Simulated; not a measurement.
**TiS: convergence with n extra bands**

Input of the first run (n extra bands 2); the others differ in this setting and in those tied to it:

File input.yaml:

```yaml
crystal:
  lattice:
    - [3.2671707815, 0.0, 0.0]
    - [-1.6335853908, 2.8294528953, 0.0]
    - [0.0, 0.0, 3.21706211]
  atoms:
    - { symbol: Ti, position: [0.6666666667, 0.3333333333, 0.0] }
    - { symbol: S, position: [0.0, 0.0, 0.5] }
hamiltonian:
  xc: r2scan
  pseudopotentials: { kind: paw }
  hubbard: { sites: [{ species: Ti, l: d, u_eff: 3.0 }] }
kpoints:
  mp_grid: { grid: [8, 8, 7] }
scf:
  occupations: { method: fermi_dirac, width: 0.05 }
  n_extra_bands: 2
output:
  forces: true
  stress: true
  eigenvalues: true
```

Potentials or basis: built-in PAW.

Launch:

```bash
$ dft run input.yaml --threads 2 --pin off --max-ram 5632MiB --backend cpu --events-out ev --progress --plain --runs-dir out
```

The cell comes from a database or a generator and needn't be the stable form of this composition.

Hardware: 2 threads of Intel(R) Xeon(R) Processor @ 2.50GHz (Skylake/Cascade Lake), on a shared host.

| n extra bands | energy less the tightest run, at zero smearing (meV/atom) | SCF cycles | CPU time (s) | peak memory (GiB) |
| --- | --- | --- | --- | --- |
| 1 | not converged | - | - | - |
| 2 | 0.00 | 8 | 12 | 0.4 |
| 4 | 0.00 | 8 | 11 | 0.4 |
| 8 | 0.00 | 8 | 12 | 0.4 |
| 16 | 0.00 | 8 | 14 | 0.4 |
| 32 | 0.00 | 8 | 18 | 0.42 |

Against the tightest run, the energy stays within 1 meV/atom from 2 on. The tightest run that finished is the yardstick and may itself not be fully converged.

Caveat, for the tightest run too: U without spin polarisation on a metal has little footing.
